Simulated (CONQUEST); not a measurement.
# Ti under changes of volume

One of the cells (16.731 Å³/atom); the others are scaled copies at fixed shape and fractional positions:

```xyz
2
Lattice="2.8709 0.0000 0.0000 0.0000 2.8709 0.0000 0.0000 0.0000 4.0600" Properties=species:S:1:pos:R:3 pbc="T T T"
Ti    0.0000    0.0000    0.0000
Ti    1.4354    1.4354    2.0300
```

This isn't the form of Ti at room conditions, which is hcp.

| Property | Result |
| --- | --- |
| Program | CONQUEST 1.3 |
| Functional | PBE |
| Potentials or basis | PseudoDojo NC PBE, DZP, grid of 32 × 32 × 48 points |
| k mesh | 8 × 8 × 6 |
| Occupations | fermi-dirac, width 0.05 eV |
| Spin | no spin polarisation |

| volume (Å³/atom) | energy over the lowest point (meV/atom) | pressure (GPa) |
| --- | --- | --- |
| 15.727 | 76.40 | 14.4 |
| 16.062 | 49.91 | 10.8 |
| 16.396 | 29.88 | 8.8 |
| 16.731 | 14.21 | 5.8 |
| 17.065 | ? | ? |
| 17.400 | 0.27 | 1.9 |
| 17.735 | 0.00 | -1.2 |

**Question.** What does the run at 17.065 Å³/atom give?

**Answer.** Energy over the lowest point 5.97 meV/atom; pressure 2.8 GPa.

Worked out: A Birch-Murnaghan fit of order 3 (a polynomial in V^(-2/3)) to the other rows has its minimum at 17.57 Å³/atom with B0 = V·E''(V) = 115 GPa (rough, since the energies scatter). It gives 4.84 meV/atom at 17.065 Å³/atom, against the run's 5.97, and -dE/dV = 3.4 GPa, against 2.8.

Energies are extrapolated to zero smearing.

Caveats: the basis of atomic orbitals isn't converged, which shifts pressures, moduli and gaps; the run breaks the cell's symmetry a little.

Cost: 7 timed runs behind this (PBE equation of state) took 60 to 71 s of wall time each (median 64 s), on one thread of Intel Xeon 6975P-C (Granite Rapids). Launch command: `Conquest`. The hosts were shared with other jobs, which can slow a run.
